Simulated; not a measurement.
HfC under changes of volume

One of the cells (12.568 Å³/atom); the others are scaled copies at fixed shape and fractional positions:

```
Hf C
1.0
     0.00000    2.32500    2.32500
     2.32500    0.00000    2.32500
     2.32500    2.32500    0.00000
Hf C
1 1
Direct
  0.50000 0.50000 0.50000
  0.00000 0.00000 0.00000
```

| Quantity | Value |
| --- | --- |
| Program | unnamed code |
| Functional | r2SCAN |
| Potentials or basis | all-electron LAPW, scalar-relativistic |
| Cutoff | 303 eV (chosen from the basis error) |
| Basis error allowed | 0.001 eV/atom |
| k mesh | 10 × 10 × 10 |
| Occupations | fermi-dirac, width 0.05 eV |
| Spin | no spin polarisation |

```tsv
volume (Å³/atom)	energy over the lowest point (meV/atom)	pressure (GPa)
11.814	30.96	15.3
12.065	?	?
12.317	1.74	3.7
12.568	0.00	-1.4
12.819	5.78	-5.9
13.071	18.38	-10.1
13.322	37.14	-13.8
```

Question: What does the run at 12.065 Å³/atom give?

Answer: Energy over the lowest point 11.77 meV/atom; pressure 9.2 GPa.

Worked out: A Birch-Murnaghan fit of order 3 (a polynomial in V^(-2/3)) to the other rows has its minimum at 12.50 Å³/atom with B0 = V·E''(V) = 245 GPa and B' = 3.9. It gives 11.80 meV/atom at 12.065 Å³/atom, against the run's 11.77, and -dE/dV = 9.2 GPa, against 9.2.

Energies are extrapolated to zero smearing.

Cost: 7 timed runs behind this (r2SCAN single point; inputs of 2 atoms) took 12 to 14 s of wall time each (median 13 s), on one thread of Arm Neoverse V2. Launch command: `dft run input.yaml --threads 1 --pin off --max-ram 3072MiB --backend cpu --events-out ev --progress --plain --runs-dir out`. The hosts were shared with other jobs. The program was a development build.
